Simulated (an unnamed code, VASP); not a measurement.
**One calculation of FeO2, two programs**

The input INCAR:

```
SYSTEM = FeO2
  PREC = Accurate
  ENCUT = 520
  EDIFF = 1E-7
  ISMEAR = -1
  SIGMA = 0.05
  LREAL = .FALSE.
  LASPH = .TRUE.
  NELM = 150
  ALGO = Normal
  ISIF = 2
  LWAVE = .FALSE.
  LCHARG = .TRUE.
  ISPIN = 2
  MAGMOM = 3 3 0 0 0 0
  LORBIT = 11
  LMAXMIX = 4
  GGA = PE
  LELF = .TRUE.
  LVHAR = .TRUE.
  NBANDS = 33
```

The input KPOINTS:

```
regular mesh
0
G
  9 9 7
  0 0 0
```

POSCAR

```
FeO2
1.0
    1.5224340000     -5.5642900000      0.0000000000
    1.5224340000      5.5642900000      0.0000000000
    0.0000000000      0.0000000000      3.8973140000
Fe O
2 4
Direct
    0.6677380000      0.3523100000      0.2534350000
    0.3368140000      0.6647630000      0.7592240000
    0.0623330000      0.9647760000      0.2506630000
    0.9309520000      0.0320700000      0.7585690000
    0.2955510000      0.7127250000      0.2516410000
    0.7130920000      0.2981180000      0.7482880000
```

The input input.yaml:

```yaml
crystal:
  lattice:
    - [1.522434, -5.56429, 0.0]
    - [1.522434, 5.56429, 0.0]
    - [0.0, 0.0, 3.897314]
  atoms:
    - { symbol: Fe, position: [0.667738, 0.35231, 0.253435], spin: 3.0 }
    - { symbol: Fe, position: [0.336814, 0.664763, 0.759224], spin: 3.0 }
    - { symbol: O, position: [0.062333, 0.964776, 0.250663] }
    - { symbol: O, position: [0.930952, 0.03207, 0.758569] }
    - { symbol: O, position: [0.295551, 0.712725, 0.251641] }
    - { symbol: O, position: [0.713092, 0.298118, 0.748288] }
hamiltonian:
  xc: pbe
  pseudopotentials: { kind: paw }
magnetization:
  spin_polarized: true
kpoints:
  mp_grid: { grid: [9, 9, 7] }
scf:
  occupations: { method: fermi_dirac, width: 0.05 }
output:
  forces: true
  stress: true
  eigenvalues: true
```

Change from the starting cell: atoms moved at random, drawn with an rms of 0.05 Å.

Alike in both runs: task single point; functional PBE; k mesh 9 × 9 × 7; occupations fermi-dirac, width 0.05 eV; collinear spin, ferromagnetic start.

```csv
,VASP,unnamed code
version,VASP 6.6.1,unnamed code
potentials or method,"VASP PAW PBE potentials, release 64 (Fe, O)",unnamed-code PAW
plane-wave cutoff (eV),520,420
valence electrons in the cell,40,56
```

|  | VASP | unnamed code | unnamed code less VASP |
| --- | --- | --- | --- |
| gap on the k mesh at the Fermi level (eV) | none | none | - |
| pressure (GPa) | -17.5 | -16.0 | +1.53 |
| largest component of the traceless stress (GPa) | 11.41 | 11.82 | +0.404 |
| rms of the force components (eV/Å) | 0.884 | 0.934 | +0.0493 |
| net moment per atom (μB) | 0.93 | 0.03 | -0.896 |
| size of the moment on the site where the two differ most (μB) | 0.00 | 0.26 | +0.258 |

The net moments differ so much that the two runs ended in different magnetic states, which moves the other rows too. Site moments also hang on the region over which each program counts them. Atom by atom the forces differ by 0.128 eV/Å (rms over components). A gap of «none» marks a metal or a gap that the smearing closes. The two sets of potentials don't hold the same shells in valence.

Caveats: semilocal functionals often make such compounds metallic where correlation or magnetic order opens a gap, which also shifts bond lengths; only a ferromagnetic start was run, and an antiferromagnetic order may lie lower in energy (VASP); the pressure holds a Pulay correction of +0.8 GPa for the finite cutoff (unnamed code); the starting moments weren't kept (unnamed code).

Cost of the runs:

|  | VASP | unnamed code |
| --- | --- | --- |
| wall time | not given | 97 s |
| run on | 1 core | 2 threads |
| processor | Intel Xeon Platinum 8488C (Sapphire Rapids) | AMD EPYC 9R45 (Zen 5) |
| launch command | `mpirun -np 1 vasp_std > vasp.out` | `dft run input.yaml --threads 2 --pin off --max-ram 5120MiB --backend cpu --events-out ev --progress --plain --runs-dir out` |

Each run was timed once on a shared host, so it is rough. A time includes anything else that the run computed. The unnamed code was a development build.
